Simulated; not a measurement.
Runs of the program on BaS. The structure is cubic, space group Fm-3m (No. 225). The conventional cell has a = 6.388 Å, b = 6.388 Å, c = 6.388 Å, α = 90.00°, β = 90.00°, γ = 90.00°. Around Ba (site symmetry m-3m) lie 6 S at 3.19 Å. Around S (site symmetry m-3m) lie 6 Ba at 3.19 Å.

```tsv
level	gap on the mesh (eV)	pressure (GPa)	relaxed volume (Å³/atom)
PBEsol+D4	2.07	0.0	31.21
RPBE+D3(BJ)	1.82	0.0	25.97
BLYP+D4	2.37	0.0	(b)
BLYP+D3(BJ)	2.34	0.0	(a)
PBEsol+D3(BJ)	2.03	0.0	30.63
RPBE+D4	2.43	0.0	32.94
revPBE+D3(BJ)	2.35	0.0	32.14
revPBE+D4	2.38	0.0	32.72
```

Alike in all rows: task relaxation of cell and atoms; potentials or basis built-in PAW; no spin polarisation; cell relaxed; k mesh 7 × 7 × 7; cutoff (eV) 420; smearing fermi-dirac 0.05 eV.

Question: Estimate the missing entries.

Answer: (a) 32.40; (b) 33.18.

Caveats: odd divisions of the mesh miss points on the zone boundary, where band edges often lie, so the gap on the mesh can be too wide; the plane-wave basis is chosen anew once the cell has moved, so the energies of steps on either side of that aren't comparable; spin-orbit coupling is left out, which moves the levels of the heavy elements; the PAW data sets come from PBE, with cores solved anew for the run's functional, which leaves a small shift of forces and pressure; the volume moved by over 15 % (some runs); the volume moved by -20 % from the deposited cell, more than functionals usually miss (some runs).

A k mesh can miss the band edges, and the runs leave out spin-orbit coupling on Ba.

Runs at the PBE level aren't shown here.

Run times: 8 timed runs behind this (inputs of 2 atoms) took 1.7 to 3.1 s of wall time each (median 2.3 s), on 2 threads of Intel Xeon Platinum 8488C (Sapphire Rapids). Of these: revPBE+D4 cell relaxation, 1.7 s; BLYP+D3(BJ) cell relaxation, 2.1 s; PBEsol+D4 cell relaxation, 2.7 s; RPBE+D3(BJ) cell relaxation, 3.1 s. The times give a sense of scale, and aren't a controlled comparison. The hosts were shared, so the times are rough. The program was a development build.
